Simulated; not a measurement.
**Ga2O3: single point with PBE**

The system is Ga2O3.

```
Ga O
1.0
     2.31792    1.25813    4.47427
    -2.55099    1.42870    4.54915
     0.03118   -3.00436    4.61371
Ga O
4 6
Direct
  0.35532 0.35765 0.35486
  0.14258 0.14427 0.14809
  0.64685 0.64193 0.64522
  0.85929 0.85231 0.85450
  0.55159 0.94818 0.25058
  0.24989 0.55250 0.94857
  0.94469 0.25449 0.54970
  0.44761 0.05485 0.74695
  0.74922 0.44350 0.05594
  0.05295 0.75033 0.44558
```

The cell isn't the ideal one: cell sheared at random, sigma 0.03, atoms nudged by 0.01 Å.

| Item | Value |
| --- | --- |
| Program | unnamed code |
| Task | single point |
| Functional | PBE |
| Potentials or basis | built-in PAW |
| Cutoff | 420 eV (not typed: the program's choice for these potentials) |
| k mesh | 7 × 7 × 6 |
| Occupations | fermi-dirac, width 0.05 eV |
| Spin | no spin polarisation |

```yaml
Pressure: 12.2 GPa
Largest_force: 0.976 eV/Å
Band_gap_on_the_k_mesh: 2.67 eV, indirect (least direct gap 2.85 eV)
```

Forces on the atoms (eV/Å):
```
Ga   0.527 -0.762 -0.304
Ga   0.220  0.036  0.055
Ga  -0.778  0.531  0.140
Ga  -0.414  0.174 -0.075
O    0.334  0.142 -0.008
O   -0.085 -0.170 -0.157
O    0.164 -0.265 -0.179
O   -0.162 -0.336  0.014
O    0.070  0.706  0.286
O    0.125 -0.055  0.227
```

Stress tensor (GPa, compression positive):
```
19.53  9.86  3.79
 9.86 10.31  5.77
 3.79  5.77  6.63
```

Levels at points of the mesh, in eV from the valence-band top:
```tsv
k point	band 40	band 41	band 42	band 43	band 44	band 45	band 46	band 47	band 48	band 49
(0.00, 0.00, 0.00)	-0.65	-0.57	-0.53	-0.24	-0.18	2.67	6.50	6.73	8.90	9.33
(0.00, 0.00, -0.50)	-1.41	-1.29	-1.14	-0.34	-0.21	6.12	6.42	6.52	6.68	9.42
```

Run time: 17 s on 4 threads of Arm Neoverse V2 (shared host), peak memory 0.79 GiB.

Caveat: odd divisions of the mesh miss points on the zone boundary, where band edges often lie, so the gap on the mesh can be too wide; the pressure holds a Pulay correction of +0.9 GPa for the finite cutoff. A k mesh can miss the band edges.
